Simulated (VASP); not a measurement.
Crystal: Nb2CS2.

```
Nb S C
1.0
     3.26900    0.00000    0.00000
    -1.63450    2.83104    0.00000
     0.00000    0.00000    8.54700
Nb S C
2 2 1
Direct
  0.66667 0.33333 0.85900
  0.33333 0.66667 0.14100
  0.66667 0.33333 0.33300
  0.33333 0.66667 0.66700
  0.00000 0.00000 0.00000
```

```yaml
Program: VASP 6.6.1
Task: single point
Functional: PBE
Potentials_or_basis: VASP PAW PBE potentials, release 64 (Nb_sv, S, C)
Cutoff: 520 eV
k_mesh: 9 × 9 × 3
Occupations: fermi-dirac, width 0.05 eV
Spin: no spin polarisation
```

On this cell: pressure 0.5 GPa; largest force 0.275 eV/Å; band gap on the k mesh none (metal or under the smearing width).

The same run follows on a disturbed copy (atoms moved at random, drawn with an rms of 0.05 Å):

```
Nb S C
1.0
     3.26900    0.00000    0.00000
    -1.63450    2.83104    0.00000
     0.00000    0.00000    8.54700
Nb S C
2 2 1
Direct
  0.68429 0.35502 0.85921
  0.33216 0.67615 0.13941
  0.66359 0.33273 0.33668
  0.33870 0.67773 0.67025
  0.98915 0.99355 0.99766
```

Problem. What changes?

Solution. The energy (extrapolated to zero smearing) moves by +11.4 meV/atom; pressure 0.8 GPa; largest force 0.962 eV/Å; band gap on the k mesh none (metal or under the smearing width).

Forces on the atoms (eV/Å):
```
Nb  -0.382 -0.680  0.275
Nb   0.025 -0.335  0.282
S   -0.037  0.112 -0.716
S    0.066  0.072 -0.201
C    0.327  0.830  0.360
```

Stress tensor (GPa, compression positive):
```
0.82 0.05 0.36
0.05 1.23 0.98
0.36 0.98 0.33
```

Caveats: this functional lacks dispersion, which binds the layers, so the pressure and a relaxed spacing across them are unreliable (some runs).

Time and hardware: of two timed runs behind this (PBE single point; inputs of 5 atoms), the shorter needed 1.7 min of wall time and the longer 6.8 min, on one MPI rank of AMD EPYC 7R13 (Zen 3). Launch command: `mpirun -np 1 vasp_std > vasp.out`. The hosts were shared, so the times are rough.
